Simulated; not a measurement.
Input and command of a calculation (plane waves; scalar-relativistic PAW potentials unless the input names others):

```yaml
crystal:
  lattice:
    - [3.0809350616, 0.0, 0.0]
    - [0.0, 3.0809350616, 0.0]
    - [0.0, 0.0, 3.0809350616]
  atoms:
    - { symbol: Ti, position: [0.5, 0.5, 0.5] }
    - { symbol: Os, position: [0.0, 0.0, 0.0] }
basis:
  ecutwfc: 500
kpoints:
  mp_grid: { grid: [14, 14, 14] }
hamiltonian:
  xc: r2scan
  hubbard: { sites: [{ species: Ti, l: d, u_eff: -5.0 }] }
scf:
  occupations: { method: gaussian, width: 0.1 }
  max_iter: 80
output:
  forces: true
  eigenvalues: true
  stress: true
```

```bash
dft run input.yaml --threads 1 --pin off --max-ram 1331MiB --backend cpu --events-out ev --progress --plain --runs-dir out
```

Abridged log:
```
Basis set: ecut = 500 eV, 739 PW (Γ), exchange–correlation on 96×96×96 points (64 copies of the dense FFT grid, shifted against one another)
Bands: 18, of which v1, the nominal top of the filled ones, is band 14 counted from 1 (13 counted from 0)
Symmetry: 48 space group operations
k-points: 120 of 2744
SCF iter   1: F=—  HF=-13910.993423 eV  |F-HF|=—  |Δ(HF+E_count)|=         —  Δρ=1.97e-1  dr2=2.00e1  dr2_τ=1.19e0  ethr=3.10e-3  ⟨swp⟩=4.0  Hψ=8452  notcnv=0
SCF iter   2: F=—  HF=-13910.088033 eV  |F-HF|=—  |Δ(HF+E_count)|=   9.05e-1  Δρ=1.46e-1  dr2=9.41e0  dr2_τ=2.82e0  ethr=3.10e-3  ⟨swp⟩=2.9  Hψ=5314  notcnv=0  defer=4
SCF iter   3: F=—  HF=-13908.828861 eV  |F-HF|=—  |Δ(HF+E_count)|=    1.26e0  Δρ=4.16e-2  dr2=5.08e-1  dr2_τ=3.24e-2  ethr=3.10e-3  ⟨swp⟩=2.8  Hψ=4441  notcnv=0  defer=5
SCF iter   4: F=—  HF=-13908.995482 eV  |F-HF|=—  |Δ(HF+E_count)|=   1.67e-1  Δρ=5.86e-2  dr2=1.61e0  dr2_τ=7.32e-2  ethr=1.81e-3  ⟨swp⟩=2.4  Hψ=4709  notcnv=0  defer=5  recentre
SCF iter   5: F=—  HF=-13908.809296 eV  |F-HF|=—  |Δ(HF+E_count)|=   1.86e-1  Δρ=1.72e-2  dr2=1.06e-1  dr2_τ=2.15e-3  ethr=1.81e-3  ⟨swp⟩=2.6  Hψ=4297  notcnv=0  defer=6
SCF iter   6: F=—  HF=-13908.798007 eV  |F-HF|=—  |Δ(HF+E_count)|=   1.13e-2  Δρ=1.01e-3  dr2=2.40e-4  dr2_τ=6.33e-6  ethr=3.80e-4  ⟨swp⟩=2.1  Hψ=3262  notcnv=0  defer=4
SCF iter   7: F=—  HF=-13908.798125 eV  |F-HF|=—  |Δ(HF+E_count)|=   1.18e-4  Δρ=3.60e-4  dr2=4.68e-5  dr2_τ=3.37e-6  ethr=8.57e-7  ⟨swp⟩=2.0  Hψ=3652  notcnv=0  defer=4
SCF iter   8: F=—  HF=-13908.798114 eV  |F-HF|=—  |Δ(HF+E_count)|=   1.05e-5  Δρ=2.08e-4  dr2=1.87e-5  dr2_τ=1.50e-6  ethr=1.67e-7  ⟨swp⟩=2.0  Hψ=3190  notcnv=0  defer=4
SCF iter   9: F=—  HF=-13908.798113 eV  |F-HF|=—  |Δ(HF+E_count)|=   9.05e-7  Δρ=1.54e-4  dr2=9.96e-6  dr2_τ=1.13e-7  ethr=6.67e-8  ⟨swp⟩=1.0  Hψ=2156  notcnv=0  defer=4
SCF iter  10: F=—  HF=-13908.798112 eV  |F-HF|=—  |Δ(HF+E_count)|=   1.09e-6  Δρ=6.84e-5  dr2=2.01e-6  dr2_τ=3.15e-8  ethr=3.56e-8  ⟨swp⟩=1.3  Hψ=2189  notcnv=0  defer=4
SCF iter  11: F=-13908.798112 eV  HF=-13908.798112 eV  |F-HF|=4.46e-8  |Δ(HF+E_count)|=   2.76e-7  Δρ=1.02e-5  dr2=4.59e-8  dr2_τ=3.42e-10  ethr=3.57e-10  ⟨swp⟩=3.1  Hψ=7365  notcnv=0
the search or the solves at the SCF's close seem to have found levels that the self-consistency loop had missed (the run counts 1). By its estimate they hold under 1e-12 electrons; where the run keeps them, the occupations were computed again with them
SCF 1 converged in 11 iterations: F = -13908.798112 eV  dr2 = 4.59e-8
SCF converged after 11 iterations
Free energy (F): -13908.798112 eV
Harris-Foulkes:  -13908.798112 eV  (|F-HF|=4.46e-8)
Internal energy: -13908.794820 eV  (E = F + TS)
E sigma→0 (E₀):  -13908.796466 eV
Entropy (-TS):   -0.003292 eV (-1.646 meV/atom)
Fermi energy:    19.865647 eV
--- Forces (eV/Å), atoms counted from 1 ---
  atom   1  Ti     0.00000000     0.00000000     0.00000000
  atom   2  Os     0.00000000     0.00000000     0.00000000
--- Stress (GPa, compression-positive) ---
       -5.241174       0.000000       0.000000
        0.000000      -5.241174       0.000000
        0.000000       0.000000      -5.241174
  P = ⅓ Tr σ = -5.2412 GPa (-52.412 kbar)
Occupation matrices written to <dir>
```

Q: Find the fault.

A: The fault is an enormous or negative U (hamiltonian.hubbard: not typed → {"sites": [{"species": "Ti", "l": "d", "u_eff": -5.0}]}, the first being the value of the sound run). Setting it back cures it. The run converged all the same, with an energy at zero smearing 2.6 eV/atom below the reference's (the Hamiltonian itself differs), pressure -5.24 GPa, largest force 0.000 eV/Å, no gap on the mesh, so convergence alone doesn't show that an input is right. A reference run on usual settings, whose relaxation ended at this geometry, converged, and the end of its own relaxation has pressure 0.00 GPa, largest force 0.000 eV/Å, no gap on the mesh.

Time: 26 s on 1 thread of Arm Neoverse N1, with other jobs on the host, peak memory 0.47 GiB.